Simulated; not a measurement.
Theory: DFT PBE+D3(BJ), scalar-relativistic, plane waves, PAW.

Structure of HgI2:

```xyz
6
Lattice="4.4099 0.0000 0.0000 0.0000 4.4099 0.0000 0.0000 0.0000 12.3748" Properties=species:S:1:pos:R:3 pbc="T T T"
Hg    2.2050    2.2050    0.0000
Hg    0.0000    0.0000    6.1874
I     2.2050    0.0000    1.7820
I     2.2050    0.0000    7.9694
I     0.0000    2.2050    4.4054
I     0.0000    2.2050   10.5928
```

Plane waves to 420 eV, a k mesh through Γ of 6×6×4 on the computed 6-atom cell and Gaussian smearing (0.02 eV); no spin polarisation.

Levels along Γ–X–M–Γ–Z–R–A–Z | X–R | M–A, in eV from a zero inside the gap, sorted by energy at each point. Points in fractions of the primitive reciprocal vectors: Γ (0.000 0.000 0.000), X (0.000 0.500 0.000), M (0.500 0.500 0.000), Z (0.000 0.000 0.500), R (0.000 0.500 0.500), A (0.500 0.500 0.500).
| point | k (1/Å, with 2π) | band 51 | band 52 | band 53 | band 54 | band 55 | band 56 | band 57 |
| --- | --- | --- | --- | --- | --- | --- | --- | --- |
| Γ | 0.000 | -1.27 | -1.00 | -0.54 | -0.54 | 0.54 | 1.87 | 3.54 |
| - | 0.356 | -1.26 | -1.21 | -1.18 | -0.67 | 1.44 | 1.66 | 4.19 |
| X | 0.712 | -1.20 | -1.20 | -0.99 | -0.99 | 1.42 | 1.42 | 5.00 |
| - | 1.069 | -1.55 | -1.55 | -1.39 | -1.39 | 1.87 | 1.87 | 4.35 |
| M | 1.425 | -2.13 | -2.13 | -1.81 | -1.81 | 1.83 | 1.83 | 3.50 |
| - | 1.929 | -1.65 | -1.50 | -1.05 | -0.93 | 1.56 | 2.14 | 4.72 |
| Γ | 2.432 | -1.27 | -1.00 | -0.54 | -0.54 | 0.54 | 1.87 | 3.54 |
| - | 2.559 | -1.09 | -1.09 | -0.60 | -0.60 | 0.78 | 1.69 | 3.57 |
| Z | 2.686 | -0.90 | -0.90 | -0.72 | -0.72 | 1.25 | 1.25 | 3.65 |
| - | 3.042 | -1.15 | -0.97 | -0.85 | -0.76 | 1.07 | 1.94 | 4.50 |
| R | 3.398 | -1.42 | -1.42 | -0.99 | -0.99 | 1.52 | 1.52 | 4.61 |
| - | 3.755 | -1.55 | -1.55 | -1.39 | -1.39 | 1.82 | 1.82 | 4.26 |
| A | 4.111 | -2.07 | -2.07 | -1.91 | -1.91 | 1.87 | 1.87 | 4.13 |
| - | 4.615 | -1.40 | -1.40 | -1.07 | -1.07 | 1.89 | 1.89 | 4.80 |
| Z | 5.118 | -0.90 | -0.90 | -0.72 | -0.72 | 1.25 | 1.25 | 3.65 |
| X | 5.118 | -1.20 | -1.20 | -0.99 | -0.99 | 1.42 | 1.42 | 5.00 |
| - | 5.245 | -1.36 | -1.36 | -0.99 | -0.99 | 1.47 | 1.47 | 4.76 |
| R | 5.372 | -1.42 | -1.42 | -0.99 | -0.99 | 1.52 | 1.52 | 4.61 |
| M | 5.372 | -2.13 | -2.13 | -1.81 | -1.81 | 1.83 | 1.83 | 3.50 |
| - | 5.499 | -2.12 | -2.12 | -1.85 | -1.85 | 1.85 | 1.85 | 3.67 |
| A | 5.626 | -2.07 | -2.07 | -1.91 | -1.91 | 1.87 | 1.87 | 4.13 |

Spin-orbit coupling is left out, which matters for the bands of heavy elements.

Cost: 1 run of about 3 core-minutes, on Intel Xeon Platinum 8375C (Ice Lake) (shared hosts).